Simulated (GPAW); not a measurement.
# Ta2C (P-3m1) in GPAW: reference runs

Reference runs on Ta2C: the cell as given.

All numbers are computed with GPAW 26.7.0; they aren't measurements. Logs are shortened: lines on timing, memory, paths and dates and some standing lists are left out, and cuts for length are marked. The log counts tension as positive stress, the text compression.

## 1. Starting point

Symmetry: P-3m1, No. 164, trigonal system. Conventional cell: a = 3.106 Å, b = 3.106 Å, c = 4.946 Å, α = 90.00°, β = 90.00°, γ = 120.00°. Ta (site symmetry 3m) has 3 C at 2.18 Å as nearest neighbours. C (site symmetry -3m) is surrounded by 6 Ta at 2.18 Å.

## 2. Single point, PBE

Contents of run.py:

```python
from ase import Atoms
from ase.dft.bandgap import bandgap
from ase.io import write
from ase.units import Bohr, GPa
from gpaw import GPAW, PW
from gpaw.elf import elf_from_dft_calculation

atoms = Atoms(['Ta', 'Ta', 'C'],
              cell=[[3.1059, 0.0, 0.0],
                    [-1.55295, 2.6897883016, 0.0],
                    [0.0, 0.0, 4.9464]],
              scaled_positions=[[0.6666666667, 0.3333333333, 0.74799],
                                [0.3333333333, 0.6666666667, 0.25201],
                                [0.0, 0.0, 0.0]],
              pbc=True)

calc = GPAW(mode=PW(800),
            xc='PBE',
            kpts={'size': (10, 10, 6), 'gamma': True},
            occupations={'name': 'fermi-dirac', 'width': 0.05},
            nbands=29,
            convergence={'density': 1e-05, 'energy': 1e-05},
            maxiter=150,
            txt='gpaw.txt')
atoms.calc = calc
energy = atoms.get_potential_energy()
forces = atoms.get_forces()
stress = atoms.get_stress()
calc.write('gs.gpw')
write('result.traj', atoms)
print(f'Energy: {energy:.6f} eV')
print('Forces (eV/A):')
print(forces.round(4))
print('Stress (GPa):', (stress / GPa).round(3))
print('Fermi level:', round(calc.get_fermi_level(), 4), 'eV')
print(f'Gap: {bandgap(calc)[0]:.4f} eV, direct: {bandgap(calc, direct=True)[0]:.4f} eV')

# fields on the real-space grid
write('density.cube', atoms, data=calc.get_pseudo_density() * Bohr**3)
write('potential.cube', atoms, data=calc.get_electrostatic_potential())
write('elf.cube', atoms, data=elf_from_dft_calculation(calc).data)
```

Potentials or basis: GPAW PAW data sets (gpaw-data 1.2.1), pw.

On the command line:

```sh
> OMP_NUM_THREADS=1 python run.py
```

gpaw.txt:

```text
__  _  _
 | _ |_)|_||  |
 |__||  | ||/\| - 26.7.0

Input parameters:
  mode=PW(ecut=800.0),
  convergence={'density': 1e-05, 'energy': 1e-05},
  kpts=MonkhorstPack(size=(10, 10, 6), gamma=True),
  maxiter=150,
  nbands=29,
  occupations=Occupations(name='fermi-dirac', width=0.05),
  xc=XC(name='PBE')

Diagonalizing LCAO Hamiltonian
Converting LCAO to pw mode

            Ta

         Ta

       C

Atoms  # Å, Bohr magnetons
|   | symbol |         x |        y |        z |    initial magnetic moments |
|---|--------|-----------|----------|----------|-----------------------------|
| 0 |     Ta |  1.552950 | 0.896596 | 3.699858 | ( 0.0000,  0.0000,  0.0000) |
| 1 |     Ta | -0.000000 | 1.793192 | 1.246542 | ( 0.0000,  0.0000,  0.0000) |
| 2 |      C |  0.000000 | 0.000000 | 0.000000 | ( 0.0000,  0.0000,  0.0000) |

Unit cell  # Å
| periodic |         x |        y |        z |  lengths |     angles |
|----------|-----------|----------|----------|----------|------------|
|      yes |  3.105900 | 0.000000 | 0.000000 | 3.105900 |  90.000000 |
|      yes | -1.552950 | 2.689788 | 0.000000 | 3.105900 |  90.000000 |
|      yes |  0.000000 | 0.000000 | 4.946400 | 4.946400 | 120.000000 |

Number of symmetries: 12
Symmetry operations  # r_c * U_cc + t_c -> r_c
|    | kind |            matrix            |
|----|------|------------------------------|
|  0 |  σ   |  1, 1, 0,  0,-1, 0,  0, 0, 1 |
|  1 |  S6  |  1, 1, 0, -1, 0, 0,  0, 0,-1 |
|  2 |  E   |  1, 0, 0,  0, 1, 0,  0, 0, 1 |
|  3 |  C2  |  1, 0, 0, -1,-1, 0,  0, 0,-1 |
|  4 |  C2  |  0, 1, 0,  1, 0, 0,  0, 0,-1 |
|  5 |  C3  |  0, 1, 0, -1,-1, 0,  0, 0, 1 |
|  6 |  S6  |  0,-1, 0,  1, 1, 0,  0, 0,-1 |
|  7 |  σ   |  0,-1, 0, -1, 0, 0,  0, 0, 1 |
|  8 |  σ   | -1, 0, 0,  1, 1, 0,  0, 0, 1 |
|  9 |  i   | -1, 0, 0,  0,-1, 0,  0, 0,-1 |
| 10 |  C3  | -1,-1, 0,  1, 0, 0,  0, 0, 1 |
| 11 |  C2  | -1,-1, 0,  0, 1, 0,  0, 0,-1 |

BZ-sampling:
  Number of BZ points: 600
  Number of IBZ points: 72

  Monkhorst-Pack size: [10, 10, 6]
  Monkhorst-Pack shift: [0.05, 0.05, 0.08333333333333333]

K-points  # in reciprocal-cell coordinates
|     |                                coordinates |     weight |
|-----|--------------------------------------------|------------|
|   0 | (  0.00000000,   0.00000000,   0.00000000) | 0.00166667 |
|   1 | (  0.00000000,   0.00000000,   0.16666667) | 0.00333333 |
|   2 | (  0.00000000,   0.00000000,   0.33333333) | 0.00333333 |
|   3 | (  0.00000000,   0.00000000,   0.50000000) | 0.00166667 |
|   4 | (  0.10000000,   0.00000000,  -0.33333333) | 0.01000000 |
|   5 | (  0.10000000,   0.00000000,  -0.16666667) | 0.01000000 |
|   6 | (  0.10000000,   0.00000000,   0.00000000) | 0.01000000 |
|   7 | (  0.10000000,   0.00000000,   0.16666667) | 0.01000000 |
|   8 | (  0.10000000,   0.00000000,   0.33333333) | 0.01000000 |
|   9 | (  0.10000000,   0.00000000,   0.50000000) | 0.01000000 |
| ... |                                            |            |
|  71 | (  0.50000000,   0.50000000,   0.50000000) | 0.00500000 |

Plane wave coefficients: 2146
Cutoff: 800.0 eV

Spin-components: 1 (collinear spins)
Bands:           29
Projectors:      17
Spin-degeneracy: 2
Datatype:        complex128

Density:
  Valence electrons: 30.0
  Components: 1
  Grid points: [21 21 35]
  Charge: 0.0  # |e|

Potential:
  Grid points: [21 21 35]

species:
  Ta:
    name:    Tantalum
    Z:       73.0
    valence: 13
    core:    60
    charge:  0.0  # [|e|]
    compensation charges:
      type: gauss
      rc: 0.42  # [Å]
      lmax: 2
    cutoffs:
      filter: 2.36  # [Å]
      core: 3.45  # [Å]
    projectors
    | kind |    occ | energy [eV] | rcut [Å] |
    |------|--------|-------------|----------|
    |   5s |  2.000 |     -72.790 |    1.365 |
    |   6s |  2.000 |      -5.429 |    1.365 |
    |   5p |  6.000 |     -39.427 |    1.349 |
    |   6p |  0.000 |      -1.396 |    1.349 |
    |   5d |  3.000 |      -3.603 |    1.307 |
    |    d |        |      23.609 |    1.307 |

    Using partial waves for Ta as LCAO basis

  C:
    name:    Carbon
    Z:       6.0
    valence: 4
    core:    2
    charge:  0.0  # [|e|]
    compensation charges:
      type: gauss
      rc: 0.20  # [Å]
      lmax: 2
    cutoffs:
      filter: 1.14  # [Å]
      core: 1.14  # [Å]
    projectors
    | kind |    occ | energy [eV] | rcut [Å] |
    |------|--------|-------------|----------|
    |   2s |  2.000 |     -13.751 |    0.635 |
    |   2p |  2.000 |      -5.284 |    0.635 |
    |    s |        |      13.461 |    0.635 |
    |    p |        |      21.927 |    0.635 |
    |    d |        |       0.000 |    0.635 |

    Using partial waves for C as LCAO basis

Reference energy: -849372.510917  # eV

eigensolver:
  PPCG
  Converge bands: occupied
  niter=2

density mixing:
  MSR1-Mixer
  Pratt-step length: 0.05
  Maximum mixing coefficient: 0.75
  Old densities: 10
  SVD Regularization: 0.005
  Good broyden scale: 1.0
  Trust region scale: 1.0
  Backstep threshold: 4.0
  History deletion threshold: 6.0
  Fourier metric: weight=20.0, sigma=0.015

occupation numbers:
  Fermi-Dirac:
    width: 0.0500  # eV

poisson solver:
  ecut: 6400.0  # eV

xc functional:
[... 9 lines left out ...]
|iter     | |      energy | eigst |  dens |
|---------|-|-------------|-------|-------|
|iter:   1| |  -33.037009 | +0.05 |       |
|iter:   2| |  -32.341823 | -2.25 | -0.99 |
|iter:   3| |  -30.780980 | -1.45 | -1.05 |
|iter:   4| |  -30.783430 | -2.65 | -1.66 |
|iter:   5| |  -30.790941 | -3.25 | -1.94 |
|iter:   6| |  -30.792535 | -3.91 | -2.33 |
|iter:   7| |  -30.792570 | -5.45 | -3.22 |
|iter:   8| |  -30.792571c| -7.29 | -3.98 |
|iter:   9| |  -30.792571c| -7.88c| -4.44 |
|iter:  10| |  -30.792571c| -9.25c| -5.52c|

Converged in 10 steps
Energy contributions relative to reference atoms: (reference = -849372.510917)

Energy contributions:
  Kinetic:          30.657486
  Coulomb:         -33.175920
  Zero:             -0.395021
  External:          0.000000
  Xc:              -27.875491
  Entropy:          -0.007251
  Spinorbit:         0.000000
  ----------------------------
  Free energy:     -30.796197
  Extrapolated:    -30.792571

dipole moment: (-3.083009, -5.339927, -9.819887)  # |e|*Ang

Fermi level: 12.427
Eigenvalues  # (at kpt = [0.000, 0.000, 0.000])
| band index |      eig [eV] | occ [0-2] |
|------------|---------------|-----------|
|          0 |       -55.302 |     2.000 |
|        ... |               |           |
|          6 |       -21.697 |     2.000 |
|          7 |       -21.617 |     2.000 |
|          8 |        -0.593 |     2.000 |
|          9 |         5.586 |     2.000 |
|         10 |         8.794 |     2.000 |
|         11 |         8.794 |     2.000 |
[... 8 lines left out ...]
|         20 |        15.253 |     0.000 |
|         21 |        19.789 |     0.000 |
|        ... |               |           |
|         28 |        29.036 |     0.000 |

No gap
No difference between direct/indirect transitions

Forces  # eV/Ang
|        x |        y |        z |
|----------|----------|----------|
|  0.00000 | -0.00000 | -0.25869 |  # Ta   0
| -0.00000 |  0.00000 |  0.25869 |  # Ta   1
| -0.00000 |  0.00000 |  0.00000 |  # C    2

Stress tensor  # eV/Ang^3
|         x |         y |         z |
|-----------|-----------|-----------|
| -0.030674 |  0.000000 |  0.000000 |
|  0.000000 | -0.030674 | -0.000000 |
|  0.000000 | -0.000000 | -0.025729 |

# Writing to gs.gpw (mode='')
```

It took 79 s on 1 thread of Arm Neoverse V2, shared host; peak memory 0.25 GiB.

Results:

```yaml
Free_energy: -30.7962 eV
Pressure: 4.7 GPa
Largest_force: 0.259 eV/Å
Band_gap_on_the_k_mesh: none (metal or under the smearing width)
```

Forces in eV/Å, atoms in the order of the input:
```
Ta   0.000  0.000 -0.259
Ta   0.000  0.000  0.259
C    0.000  0.000  0.000
```

Stress tensor (GPa, compression positive):
```
4.91 0.00 0.00
0.00 4.91 0.00
0.00 0.00 4.12
```

Spin-orbit coupling is left out, which matters for the levels of Ta.
